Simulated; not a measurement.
# TaCo3 (Pm-3m): notebook

The runs below take TaCo3 through phonons, elastic constants, with PBEsol.

Program: an electronic-structure code. These are calculated values, not measurements. Logs are shortened: lines on timing, memory, paths and dates and some standing lists are left out, and cuts for length are marked.

### 1 The structure

The structure is cubic, space group Pm-3m (No. 221). The conventional cell has a = 3.670 Å, b = 3.670 Å, c = 3.670 Å, α = 90.00°, β = 90.00°, γ = 90.00°. Around Ta (site symmetry m-3m) lie 12 Co at 2.60 Å. Around Co (site symmetry 4/mmm) lie 4 Ta at 2.60 Å and 8 Co at 2.60 Å.

### 2 Phonons, PBEsol, collinear spin, ferromagnetic start

input.yaml reads:

```yaml
crystal:
  lattice:
    - [3.67, 0.0, 0.0]
    - [0.0, 3.67, 0.0]
    - [0.0, 0.0, 3.67]
  atoms:
    - { symbol: Ta, position: [0.0, 0.0, 0.0] }
    - { symbol: Co, position: [0.5, 0.5, 0.0], spin: 2.0 }
    - { symbol: Co, position: [0.5, 0.0, 0.5], spin: 2.0 }
    - { symbol: Co, position: [0.0, 0.5, 0.5], spin: 2.0 }
hamiltonian:
  xc: pbesol
  pseudopotentials: { kind: paw }
magnetization:
  spin_polarized: true
kpoints:
  mp_grid: { grid: [6, 6, 6] }
scf:
  occupations: { method: fermi_dirac, width: 0.05 }
phonons:
  method: dfpt
```

Potentials or basis: built-in PAW.

Run with:

```
dft run input.yaml --threads 2 --pin off --max-ram 5632MiB --backend cpu --events-out ev --progress --plain --runs-dir out
```

The log of the run:

```text
Warning: RAYON_NUM_THREADS=2 ignored (pool sized by the plan → 2); use --threads N
zone centre: on kpoints.mp_grid the ground state, and the responses unless they are solved on pairs of k-points, stand on 64 of the mesh's 216 k-points, reduced under 8 symmetry operations, with k and −k counted as one. Each operation leaves every solved displacement unchanged or reverses it
Engine: dft, aarch64-unknown-linux-gnu
Pseudopotentials: kind: paw
Pseudopotential: Ta, paw, valence charge 13, recommended cutoff 420 eV (normal), Ta.paw
Pseudopotential: Co, paw, valence charge 17, recommended cutoff 420 eV (normal), Co.paw
Functional definition: PBEsol
  exchange = pbesol_x
  correlation = pbesol_c
Crystal: 4 atoms, lattice volume = 49.431 Å³
Basis set: ecut = 420 eV, 949 PW (Γ), exchange–correlation on 50×50×50 points (8 copies of the dense FFT grid, shifted against one another)
Bands: 42, of which v1, the nominal top of the filled ones, is band 32 counted from 1 (31 counted from 0)
Symmetry: 48 space group operations
Space group: Pm-3m (ITA 221), of the structure as read, at distance tolerance 3.7e-5 Å
Magnetic group: BNS 221.92 (UNI 1594), of the structure as read, at distance tolerance 3.7e-5 Å
k-points: 20 of 216
Non-local potential: Ta, projectors of the file, l = 0: 3, l = 1: 2, l = 2: 2, l = 3: 1
Non-local potential: Co, projectors of the file, l = 0: 3, l = 1: 2, l = 2: 3, l = 3: 1
PAW form: soft (Blöchl's): semilocal exchange-correlation on the pseudo side does not see the compensation charge
PAW frozen core: Ta, regenerated for the run's functional, and the local potential with it (the file was generated under x = pbe(κ = 0.804, μ = 0.2195149727645171), c = pbe(β = 0.06672455060314922))
PAW frozen core: Co, regenerated for the run's functional, and the local potential with it (the file was generated under x = pbe(κ = 0.804, μ = 0.2195149727645171), c = pbe(β = 0.06672455060314922))
PAW one-centre angular grid: Ta, 590 points (default); XC on 64 Gauss nodes
PAW one-centre angular grid: Co, 590 points (default); XC on 64 Gauss nodes
Initial density: superposition of atomic densities (chi_scale 0.1, normalization cell)
Starting moments: Σ|m| = 6 μB on 3 of 4 sites
Initial wavefunctions: pseudopotential atomic-orbital guess
Functional: x = pbesol(κ = 0.804, μ = 0.12345679012345678), c = pbesol(β = 0.046)
SCF 1 converged in 17 iterations: F = -25086.439632 eV  dr2 = 1.27e-10
Starting moments: Σ|m| = 12 μB on 4 of 4 sites
SCF 2 converged in 46 iterations: F = -25086.439632 eV  dr2 = 4.10e-12
Bands: 39, of which v1, the nominal top of the filled ones, is band 32 counted from 1 (31 counted from 0)
k-points: 64 of 216 (irreducible under 8 space group operations)
Initial density: read from a saved state, or passed on in memory by an earlier SCF of this step, an earlier step, the calling program or the single point that the run made first
Stability of the state it starts from, as read at its close in the collinear treatment: not read negative (Ritz values of 1 − χ₀K, real part plus size of imaginary part, from 0.17 to 0.20, by its mixing steps under the symmetry group of the SCF that read it); its run was given moments
iter 1 solved again at ethr=8.28e-8 eV; its pass at ethr=3.10e-3 eV (dr2=5.30e-5 eV) is discarded
SCF iter   1: F=—  HF=-25086.439628 eV  |F-HF|=—  |Δ(HF+E_count)|=         —  Δρ=9.55e-7 (↑9.55e-7 ↓9.55e-7)  dr2=9.19e-10  dr2_m=0.00e0  M=0.000 μB ∫|m|=0.000 μB  β_m=0.30  ethr=8.28e-8  ⟨swp⟩=3.7  Hψ=15136  notcnv=0
eigensolver tolerance schedule: the retry pair's looser diagonalisation over-reported the residual by 57651.56 of it (diagonalisation noise at an unbounded share of the residual, at the tolerance the schedule requests for it); recorded, not acted on — ethr = c·dr2/N_el stays at c = 1.0e-1
preconditioner: auto → Kerker (q_TF=auto, 2.848 Å⁻¹)  [metal: Δε(μ)=0.022 eV  Ē_g=4.602 eV  σ=0.050 eV  W_gap=0.11  n_scr=18 (ndim 8)  ℏωp=29.9 eV  f_vac=0.000  D(μ)=4.29/eV (n_scr^D=56)]
spin=Collinear: Kerker preconditioning applied to the charge; magnetization (m = ρ↑ − ρ↓) channel mixes plain (no charge-response kernel on spin).
SCF iter   2: F=—  HF=-25086.439632 eV  |F-HF|=—  |Δ(HF+E_count)|=   3.86e-6  Δρ=8.54e-7 (↑8.54e-7 ↓8.54e-7)  dr2=9.01e-10  dr2_m=0.00e0  M=0.000 μB ∫|m|=0.000 μB  β_m=0.23  ethr=1.44e-12  ⟨swp⟩=3.8  Hψ=7026  notcnv=0
SCF iter   3: F=—  HF=-25086.439632 eV  |F-HF|=—  |Δ(HF+E_count)|=  8.73e-11  Δρ=2.51e-7 (↑2.51e-7 ↓2.51e-7)  dr2=6.66e-11  dr2_m=0.00e0  M=0.000 μB ∫|m|=0.000 μB  β_m=0.25  ethr=1.41e-12  ⟨swp⟩=1.1  Hψ=2504  notcnv=0
SCF iter   4: F=—  HF=-25086.439632 eV  |F-HF|=—  |Δ(HF+E_count)|=  1.46e-11  Δρ=1.17e-7 (↑1.17e-7 ↓1.17e-7)  dr2=1.59e-11  dr2_m=0.00e0  M=0.000 μB ∫|m|=0.000 μB  β_m=0.62  ethr=1.00e-12  ⟨swp⟩=1.0  Hψ=2496  notcnv=0
SCF iter   5: F=-25086.439632 eV  HF=-25086.439632 eV  |F-HF|=3.64e-12  |Δ(HF+E_count)|=    0.00e0  Δρ=1.93e-8 (↑1.93e-8 ↓1.93e-8)  dr2=8.28e-13  dr2_m=0.00e0  M=0.000 μB ∫|m|=0.000 μB  ethr=1.00e-12  ⟨swp⟩=5.4  Hψ=10169  notcnv=0
SCF 3 converged in 5 iterations: F = -25086.439632 eV  dr2 = 8.28e-13
DFPT response loops at Γ: preconditioner auto → Kerker (q_TF=auto, 2.848 Å⁻¹) (partly filled bands, converged f_vac=0.000); β = 1.00, the filter's whole step (`scf.mixing.beta` (0.30) is not read by the response loops under this deck's `scf.mixing.preconditioner`; to damp them name `kerker` or `kerker_dos`, under which they read `scf.mixing.beta`, and type it under 1.00, their step now; both keys bind the ground state too); Broyden in place of MSR1
SCF converged after 5 iterations
Magnetization: 0.0000 μB (32.0000 up, 32.0000 down)
Absolute magnetization: 0.0000 μB (∫|ρ↑−ρ↓|)
Spin contamination: 0.0000 ħ² per cell (⟨S²⟩ above its minimum at these occupations)
Per-site moments (μB) at R_I (Å): [(0.0, 1.0704712783687846), (0.0, 1.0704712783687846), (0.0, 1.0704712783687846), (0.0, 1.0704712783687846)]
Free energy (F): -25086.439632 eV
Harris-Foulkes:  -25086.439632 eV  (|F-HF|=3.64e-12)
Internal energy: -25086.404349 eV  (E = F + TS)
E sigma→0 (E₀):  -25086.421991 eV
Entropy (-TS):   -0.035282 eV (-8.821 meV/atom)
Fermi energy:    18.915377 eV
--- Per-component energies (eV) ---
  E_band       = -808.401848
  E_kinetic    = 1731.795624
  E_local      = -9524.565979  (includes V_loc(G=0)·N_el)
  E_nonlocal   = 1380.157646
  E_hartree    = 3999.242923
  E_xc         = -691.469317
  E_vxc        = -818.998054  (∫ρ·V_xc dr)
  E_paw        = -12718.789485  (= ΣΔE_a)
  E_vpaw       = -1575.277178  (= ΣTr[D̂ρ^β])
  E_aug_tail   = 0.000301  (compensation charges beyond the density's cutoff)
  E_ewald      = -9263.554966
  E_core_change = 0.778904  (= ΣΔE_core)
  E_smearing   = -0.035282  (= −TS)
  E_closure    = 0.000000  (closes the sum)
  Σ components = -25086.439632   (vs F -25086.439632, Δ=0.00e0)
--- Band table (eV; the first three rows and the last of 128) ---
  k-point 0 ↑: bands = ["-75.4908", "-75.4584", "-75.4584", "-48.7886", "-38.9690", "-38.9690", "-38.9690", "-38.9050", "-38.9050", "-38.9050", "-38.7977", "-38.7977", "-38.7977", "-15.2923", "-15.2923", "-15.2923", "10.2332", "13.9716", "13.9716", "15.2137", "15.2137", "15.2137", "15.2142", "17.4911", "17.4911", "17.4911", "18.7119", "18.7119", "19.1284", "19.4066", "19.4066", "19.4066", "21.4339", "21.4339", "21.8065", "21.8065", "21.8065", "23.1989", "23.1989"]
  k-point 1 ↑: bands = ["-75.4888", "-75.4603", "-75.4584", "-48.7886", "-38.9637", "-38.9637", "-38.9607", "-38.9067", "-38.9067", "-38.9056", "-38.8060", "-38.8012", "-38.8012", "-15.3144", "-15.2931", "-15.2931", "10.6228", "14.1797", "14.1954", "15.3318", "15.3537", "15.3834", "15.3834", "17.3305", "17.6027", "17.6027", "18.5699", "18.7370", "18.8533", "18.8533", "18.9898", "19.4070", "20.0493", "21.1463", "21.1463", "21.2295", "22.0752", "23.1478", "24.2344"]
  k-point 2 ↑: bands = ["-75.4838", "-75.4652", "-75.4584", "-48.7884", "-38.9510", "-38.9510", "-38.9405", "-38.9120", "-38.9120", "-38.9067", "-38.8260", "-38.8086", "-38.8086", "-15.3581", "-15.2947", "-15.2947", "11.6858", "14.3029", "14.7396", "15.6926", "15.7438", "15.8829", "15.8829", "16.8973", "17.6870", "17.6870", "18.0000", "18.0000", "18.1274", "18.5091", "18.5366", "18.8388", "19.4077", "20.2189", "20.2189", "20.8247", "21.7797", "23.0509", "26.0370"]
  k-point 63 ↓: bands = ["-75.4691", "-75.4691", "-75.4691", "-48.7839", "-38.9828", "-38.9828", "-38.9828", "-38.9606", "-38.8548", "-38.8548", "-38.8548", "-38.7780", "-38.7780", "-15.3468", "-15.3468", "-15.3468", "14.0890", "14.0890", "14.0890", "14.8630", "17.2429", "17.2429", "17.2429", "17.5623", "17.5623", "17.5623", "17.5883", "17.5883", "18.6498", "19.1920", "19.1920", "19.1920", "19.5162", "19.5162", "19.5162", "20.9100", "20.9100", "20.9100", "22.8234"]
--- Phonons (Γ-DFPT): 3 representative perturbations + reference, on 64 of 216 k-points (Σ response iterations 9) ---
  k mesh reduced under 8 symmetry operations, with k and −k counted as one. Each operation leaves every solved displacement unchanged or reverses it
  ASR residual: 1.578e-4 → 0.000e0 eV/Å²; symmetrization residual: 1.908e-6 eV/Å²
  ASR residual per site (eV/Å²): 1.15e-4 1.58e-4 1.58e-4 1.58e-4
  Γ frequencies (cm⁻¹): 0.00 0.00 0.00 150.95 150.95 150.95 215.07 215.07 215.07 224.54 224.54 224.54
  non-analytic LO–TO correction: not included (Born effective charges unavailable; polar crystals: no LO–TO splitting at Γ)
```

Run time: 99 s. Hardware: 2 threads of Arm Neoverse V2, shared host; peak memory 1 GiB.

What came out:

| Property | Result |
| --- | --- |
| Free energy | -25086.4396 eV |
| Band gap on the k mesh | none (metal or under the smearing width) |
| Net moment | 0.00 μB per cell |
| Absolute moment | 0.00 μB per cell |
| Highest phonon frequency at Γ | 225 cm⁻¹ |

Phonon frequencies in cm⁻¹ (negative: imaginary):
```csv
q point,frequencies
"(0.000, 0.000, 0.000)",0 0 0 151 151 151 215 215 215 225 225 225
```

Caveat: the starting moments collapsed, and a magnetic state may lie lower; the PAW data sets come from PBE, with cores solved anew for the run's functional, which leaves a small shift of forces and pressure.

[end of part 1 of 2]
